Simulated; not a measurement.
K2PdC2: what symmetry allows forces and stress to be

```
CELL_PARAMETERS angstrom
5.02729 0.00000 0.00000
-2.51364 4.35376 0.00000
0.00000 0.00000 5.48024
ATOMIC_POSITIONS crystal
K 0.66667 0.33333 0.73597
K 0.33333 0.66667 0.26149
Pd 0.00000 0.00000 0.04221
C 0.00000 0.00000 0.57895
C 0.00000 0.00000 0.38138
```

Level of theory: DFT PBEsol, scalar-relativistic, plane waves, PAW.

Cutoff 420 eV; k points 6×6×6 on the computed 5-atom cell (Γ-centred); Gaussian smearing, width 0.02 eV; no spin polarisation.

This distorted cell has space group P3m1, with 6 operations.

**Question.** Without a calculation: in which directions can each atom feel a force?

**Answer.** A force must be left unchanged by every operation that keeps its atom in place, so it lies in the space that those operations leave fixed. Atoms that the group maps onto each other feel forces of one size.
```csv
atom,site symmetry,operations at the site,equivalent to atom,allowed force (Cartesian)
K1,3m.,6,1,"along (0.00, 0.00, 1.00)"
K2,3m.,6,2,"along (0.00, 0.00, 1.00)"
Pd3,3m.,6,3,"along (0.00, 0.00, 1.00)"
C4,3m.,6,4,"along (0.00, 0.00, 1.00)"
C5,3m.,6,5,"along (0.00, 0.00, 1.00)"
```

That leaves 5 independent force components of 15, tied by 1 condition that the forces sum to zero, so 4 remain. A relaxation in this cell that keeps the symmetry moves the atoms in these directions alone.

**Question.** And the stress tensor?

**Answer.** It must be invariant under the point group, which leaves 2 independent components: yz, xz, xy vanish; xx = yy.

**Question.** Do the computed values obey this?

**Answer.** Yes. Forces (eV/Å):
```
K1    0.000   0.000  -0.038
K2    0.000   0.000   0.211
Pd3   0.000   0.000  -3.670
C4    0.000   0.000  25.002
C5    0.000   0.000 -21.506
```

Stress (GPa, compression positive, xx yy zz yz xz xy): -0.23 -0.23 32.34 0.00 0.00 0.00. The program imposes the same operations on density, forces and stress, so this confirms the analysis and is no independent test of the calculation.

Some atoms are far too close here, so the PAW spheres overlap strongly and the numbers are rough.

The PBEsol single point behind this (5 atoms in its input) took 10 s (wall time) on one thread (processor not recorded). The program was a development build.
